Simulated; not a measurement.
## Ca3PN: frozen-core PAW against all-electron methods

```xyz
5
Lattice="4.7300 0.0000 0.0000 0.0000 4.7300 0.0000 0.0000 0.0000 4.7300" Properties=species:S:1:pos:R:3 pbc="T T T"
Ca    0.0000    2.3650    2.3650
Ca    2.3650    0.0000    2.3650
Ca    2.3650    2.3650    0.0000
P     0.0000    0.0000    0.0000
N     2.3650    2.3650    2.3650
```

Atom numbers follow the list: Ca1, Ca2, Ca3, P4, N5.

The cell is COD entry 1527232, as deposited and not checked against the literature; nothing was relaxed.

Methods: DFT, PBE, PAW with the program's default frozen-core files, scalar-relativistic; DFT, PBE, all-electron LAPW, scalar-relativistic.

For PAW: a Γ-centred 4×4×4 k mesh, Fermi–Dirac smearing of 0.01 eV, cutoff 420 eV, no spin polarisation. LAPW targets a basis error of 0.5 meV/atom. The runs share mesh, smearing and spin set-up. Plane-wave (PAW) pressures include the program's estimate of the Pulay term.

Stress and pressure are positive in compression.

Levels count from the top of the valence band.

PAW results:

| quantity | PAW |
| --- | --- |
| pressure (GPa) | -0.43 |
| band gap (eV) | 0.825 |
| highest filled level at Γ (eV) | 0.000 |
| lowest empty level at Γ (eV) | 0.825 |
| highest filled level at X (eV) | -0.959 |
| lowest empty level at X (eV) | 1.929 |
| highest filled level at M (eV) | -1.227 |
| lowest empty level at M (eV) | 2.819 |

**Question.** What does all-electron LAPW give for the same quantities?

**Answer.** 
```
                      quantity    LAPW
                pressure (GPa)   -0.43
                 band gap (eV)   0.828
highest filled level at Γ (eV)   0.000
  lowest empty level at Γ (eV)   0.828
highest filled level at X (eV)  -0.961
  lowest empty level at X (eV)   1.932
highest filled level at M (eV)  -1.229
  lowest empty level at M (eV)   2.820
```

Time and hardware: of two timed runs behind this (inputs of 5 atoms), the shorter took 13 s of wall time and the longer 26 s, on 2 threads (processor not recorded). The program was a development build.
